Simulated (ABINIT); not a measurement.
# CaF2 (Fluorite) (Fm-3m) in ABINIT: notebook, part 2 of 2

ABINIT 10.8.3 (patched build). Earlier steps stand in the parts before.

### 3 Single point, r2SCAN

Input file run.abi:

```
# Pseudopotentials
pp_dirpath "./"
pseudos "Ca.GGA_PBE-JTH.xml, F.GGA_PBE-JTH.xml"

# Structure
acell 3.8622172388 3.8622172388 3.8622172388 Angstrom
rprim
     0.0000000000     0.7071067812     0.7071067812
     0.7071067812     0.0000000000     0.7071067812
     0.7071067812     0.7071067812     0.0000000000
ntypat 2
znucl 20 9
natom 3
typat 1 2 2
xred
     0.0000000000     0.0000000000     0.0000000000
     0.7500000000     0.7500000000     0.7500000000
     0.2500000000     0.2500000000     0.2500000000

# Plane-wave basis
ecut 28.0
pawecutdg 50.0

# k points
kptopt 1
ngkpt 6 6 6
nshiftk 1
shiftk 0.0 0.0 0.0

# Exchange and correlation
ixc -497498
usekden 1
pawxcdev 0

# Bands and occupations
nband 16
occopt 3
tsmear 0.05 eV

# SCF cycle
nstep 100
tolvrs 1.0e-7

# Output
iomode 3
prtwf 0
prtden 0
prteig 0
prtebands 0
prtvol 2
```

Potentials or basis: JTH PAW PBE v2.0.

Run with:

```
$ abinit run.abi > log 2>&1
```

run.abo:

```text
.Version 10.8.3 of ABINIT
 Symmetries : space group Fm -3 m (#225); Bravais cF (face-center cubic)
================================================================================
 Values of the parameters that define the memory need of the present run
     intxc =       0    ionmov =       0      iscf =      17    lmnmax =      18
     lnmax =       6     mgfft =      36  mpssoang =       3    mqgrid =    3001
     natom =       3  nloc_mem =       2    nspden =       1   nspinor =       1
    nsppol =       1      nsym =      48    n1xccc =       1    ntypat =       2
    occopt =       3   xclevel =       2
       mpw =        1960          nfft =       46656          nkpt =          16
 PAW method is used; the additional fine FFT grid is defined by:
   mgfftf=        48    nfftf =    110592
================================================================================
================================================================================

--------------------------------------------------------------------------------
------------- Echo of variables that govern the present computation ------------
--------------------------------------------------------------------------------
 -outvars: echo values of preprocessed input variables --------
            acell      7.2985328201E+00  7.2985328201E+00  7.2985328201E+00 Bohr
              amu      4.00780000E+01  1.89984032E+01
             ecut      2.80000000E+01 Hartree
              ixc     -497498
         kptrlatt        6    0    0      0    6    0      0    0    6
          kptrlen      4.37911969E+01
            natom           3
            nband          16
            ngfft          36      36      36
          ngfftdg          48      48      48
             nkpt          16
            nstep         100
             nsym          48
           ntypat           2
           occopt           3
        pawecutdg      5.00000000E+01 Hartree
         pawxcdev           0
           prtden           0
        prtebands           0
           prteig           0
          prtkden           1
           prtvol           2
            prtwf           0
            rprim      0.0000000000E+00  7.0710678120E-01  7.0710678120E-01
                       7.0710678120E-01  0.0000000000E+00  7.0710678120E-01
                       7.0710678120E-01  7.0710678120E-01  0.0000000000E+00
          spgroup         225
           tolvrs      1.00000000E-07
[... 318 lines left out ...]
 Total charge density [el/Bohr^3]
)     Maximum=    1.7878E+00  at reduced coord.    0.7500    0.7500    0.7500
)Next maximum=    1.7878E+00  at reduced coord.    0.2500    0.2500    0.2500
)     Minimum=    9.7269E-04  at reduced coord.    0.5000    0.5000    0.5000
)Next minimum=    9.8129E-04  at reduced coord.    0.5000    0.5000    0.4792
   Integrated=    2.4000E+01

--- !EnergyTerms
iteration_state     : {dtset: 1, }
comment             : Components of total free energy in Hartree
kinetic             :  2.97727883540121E+01
hartree             :  2.31661269187945E+01
xc                  : -1.15481371480999E+01
Ewald energy        : -6.00259886379396E+01
psp_core            :  2.41431477742721E+00
local_psp           : -7.40586904124234E+01
PAW spherical_terms :  7.82413542317758E+00
internal            : -8.24554507250515E+01
'-kT*entropy'       :  1.87990621797807E-15
total_energy        : -8.24554507250515E+01
total_energy_eV     : -2.24372711776583E+03
...

--- !EnergyTermsDC
iteration_state     : {dtset: 1, }
comment             : '"Double-counting" decomposition of free energy'
band_energy         : -1.00925834392907E+01
Ewald energy        : -6.00259886379396E+01
psp_core            :  2.41431477742721E+00
xc_dc               : -1.90279495517511E+01
PAW spherical_terms :  4.27676183483627E+00
internal            : -8.24554450167179E+01
'-kT*entropy'       :  1.87990621797807E-15
total_energy_dc     : -8.24554450167179E+01
total_energy_dc_eV  : -2.24372696243416E+03
...

--- !EnergyTermsWithPAWCore
iteration_state     : {dtset: 1, }
comment             : 'Components of total free energy, including PAW core contributions'
Total energy        : -8.80753454783618E+02
Total energy DC     : -8.80753449075285E+02
Total energy (eV)   : -2.39665224455992E+04
Total energy DC (eV): -2.39665222902675E+04
...

 Cartesian components of stress tensor (hartree/bohr^3)
  sigma(1 1)=  6.94619202E-05  sigma(3 2)=  0.00000000E+00
  sigma(2 2)=  6.94619202E-05  sigma(3 1)=  0.00000000E+00
  sigma(3 3)=  6.94619202E-05  sigma(2 1)=  0.00000000E+00

-Cartesian components of stress tensor (GPa)         [Pressure= -2.0436E+00 GPa]
- sigma(1 1)=  2.04364025E+00  sigma(3 2)=  0.00000000E+00
- sigma(2 2)=  2.04364025E+00  sigma(3 1)=  0.00000000E+00
- sigma(3 3)=  2.04364025E+00  sigma(2 1)=  0.00000000E+00

== END DATASET(S) ==============================================================
================================================================================

 -outvars: echo values of variables after computation  --------
            acell      7.2985328201E+00  7.2985328201E+00  7.2985328201E+00 Bohr
           etotal     -8.2455445017E+01
            fcart     -0.0000000000E+00  8.6957554508E-30 -1.7391510902E-29
                       1.6304541470E-29 -1.4130602607E-29  1.1956663745E-29
                      -1.6304541470E-29  5.4348471567E-30  5.4348471567E-30
            rprim      0.0000000000E+00  7.0710678120E-01  7.0710678120E-01
                       7.0710678120E-01  0.0000000000E+00  7.0710678120E-01
                       7.0710678120E-01  7.0710678120E-01  0.0000000000E+00
           strten      6.9461920163E-05  6.9461920163E-05  6.9461920163E-05
                       0.0000000000E+00  0.0000000000E+00  0.0000000000E+00
           xangst      0.0000000000E+00  0.0000000000E+00  0.0000000000E+00
                       4.0965000000E+00  4.0965000000E+00  4.0965000000E+00
                       1.3655000000E+00  1.3655000000E+00  1.3655000000E+00
             xred      0.0000000000E+00  0.0000000000E+00  0.0000000000E+00
                       7.5000000000E-01  7.5000000000E-01  7.5000000000E-01
                       2.5000000000E-01  2.5000000000E-01  2.5000000000E-01
 Calculation completed.
```

Results:

```
Free energy                                           : -2243.7270 eV
Pressure                                              : -2.0 GPa
Band gap on the k mesh                                : 7.95 eV, indirect (least direct gap 8.21 eV)
Valence electrons inside the program's atomic spheres : Ca 7.40; F 5.73
```

Levels at points of the mesh, in eV from the valence-band top:
```csv
k point,band 10,band 11,band 12,band 13,band 14,band 15
"(0.00, 0.00, 0.00)",-0.26,-0.26,-0.26,7.95,9.99,9.99
"(0.50, 0.00, 0.00)",-1.24,-0.84,-0.84,10.18,10.18,10.67
"(0.50, 0.50, 0.00)",-0.35,-0.35,0.00,8.75,10.45,10.91
```

Caveat: totals of a meta-GGA on PAW files have another zero than those of a GGA; the PAW data sets were made with another functional, which shifts forces and pressure a little. r2SCAN opens gaps a little over a GGA but as a rule still falls short of measured ones.

### 4 Single point, r2SCAN

Input file run.abi:

```
pp_dirpath "./"
pseudos "Ca.GGA_PBE-JTH.xml, F.GGA_PBE-JTH.xml"

acell 7.2985328152 7.2985328152 7.2985328152
rprim
     0.0000000000     0.7071067812     0.7071067812
     0.7071067812     0.0000000000     0.7071067812
     0.7071067812     0.7071067812     0.0000000000
ntypat 2
znucl 20 9
natom 3
typat 1 2 2
xred
     0.0000000000     0.0000000000     0.0000000000
     0.7500000000     0.7500000000     0.7500000000
     0.2500000000     0.2500000000     0.2500000000

ecut 28.0
pawecutdg 50.0

kptopt 1
ngkpt 5 5 5
nshiftk 1
shiftk 0.0 0.0 0.0

ixc -497498
usekden 1
pawxcdev 0

nband 16
occopt 3
tsmear 0.00183747

nstep 100
tolvrs 1.0e-7

iomode 3
prtwf 0
prteig 0
prtebands 0
enunit 1
prtden 1
prtvha 1
prtvclmb 1
prtpot 1
```

Potentials or basis: JTH PAW PBE v2.0.

Run with:

```
$ abinit run.abi > log 2>&1
```

run.abo:

```text
.Version 10.8.3 of ABINIT
 Symmetries : space group Fm -3 m (#225); Bravais cF (face-center cubic)
================================================================================
 Values of the parameters that define the memory need of the present run
     intxc =       0    ionmov =       0      iscf =      17    lmnmax =      18
     lnmax =       6     mgfft =      36  mpssoang =       3    mqgrid =    3001
     natom =       3  nloc_mem =       2    nspden =       1   nspinor =       1
    nsppol =       1      nsym =      48    n1xccc =       1    ntypat =       2
    occopt =       3   xclevel =       2
       mpw =        1968          nfft =       46656          nkpt =          10
 PAW method is used; the additional fine FFT grid is defined by:
   mgfftf=        48    nfftf =    110592
================================================================================
================================================================================

[... 262 lines left out ...]
================================================================================

 -outvars: echo values of variables after computation  --------
            acell      7.2985328152E+00  7.2985328152E+00  7.2985328152E+00 Bohr
           etotal     -8.2455443504E+01
            fcart     -4.7826655011E-29  2.1739388641E-29  1.3043633185E-29
                       1.7391510913E-29  8.6957554566E-30 -5.2174532740E-29
                       3.0435144098E-29 -3.0435144098E-29  3.9130899555E-29
            rprim      0.0000000000E+00  7.0710678120E-01  7.0710678120E-01
                       7.0710678120E-01  0.0000000000E+00  7.0710678120E-01
                       7.0710678120E-01  7.0710678120E-01  0.0000000000E+00
           strten      6.9259186432E-05  6.9259186432E-05  6.9259186432E-05
                       0.0000000000E+00  0.0000000000E+00  0.0000000000E+00
           xangst      0.0000000000E+00  0.0000000000E+00  0.0000000000E+00
                       4.0964999973E+00  4.0964999973E+00  4.0964999973E+00
                       1.3654999991E+00  1.3654999991E+00  1.3654999991E+00
             xred      0.0000000000E+00  0.0000000000E+00  0.0000000000E+00
                       7.5000000000E-01  7.5000000000E-01  7.5000000000E-01
                       2.5000000000E-01  2.5000000000E-01  2.5000000000E-01
 Calculation completed.
```

Hardware: 1 thread of Arm Neoverse N1, shared host.

What came out:

- Free energy: -2243.7269 eV
- Pressure: -2.0 GPa
- Band gap on the k mesh: 8.01 eV, indirect (least direct gap 8.21 eV)
- Valence electrons inside the program's atomic spheres: Ca 7.40; F 5.73

Levels at points of the mesh, in eV from the valence-band top:
| k point | band 10 | band 11 | band 12 | band 13 | band 14 | band 15 |
| --- | --- | --- | --- | --- | --- | --- |
| (0.00, 0.00, 0.00) | -0.20 | -0.20 | -0.20 | 8.01 | 10.05 | 10.05 |

Caveat: totals of a meta-GGA on PAW files have another zero than those of a GGA; the PAW data sets were made with another functional, which shifts forces and pressure a little; an odd mesh through Γ misses points on the zone boundary, where band edges often lie. r2SCAN opens gaps a little over a GGA but as a rule still falls short of measured ones.

### 5 Overview

```tsv
level	k mesh	cutoff (eV)	fine-grid cutoff	gap on the mesh (eV)	pressure (GPa)
PBEsol	6 × 6 × 6	626	1224.51 eV	7.10	-2.1
r2SCAN	6 × 6 × 6	762	1360.57 eV	7.95	-2.0
r2SCAN	5 × 5 × 5	762	1360.57 eV	8.01	-2.0
```

Alike in all rows: task single point; potentials or basis JTH PAW PBE v2.0; no spin polarisation; cell as given; smearing fermi-dirac 0.05 eV.

On the cell as given the gap runs from 7.10 eV (PBEsol) to 8.01 eV (r2SCAN); the meshes differ, which moves gaps too.

Caveats: the PAW data sets were made with another functional, which shifts forces and pressure a little; totals of a meta-GGA on PAW files have another zero than those of a GGA (some runs); an odd mesh through Γ misses points on the zone boundary, where band edges often lie (some runs).

Absolute energies hang on the potentials; compare differences alone.
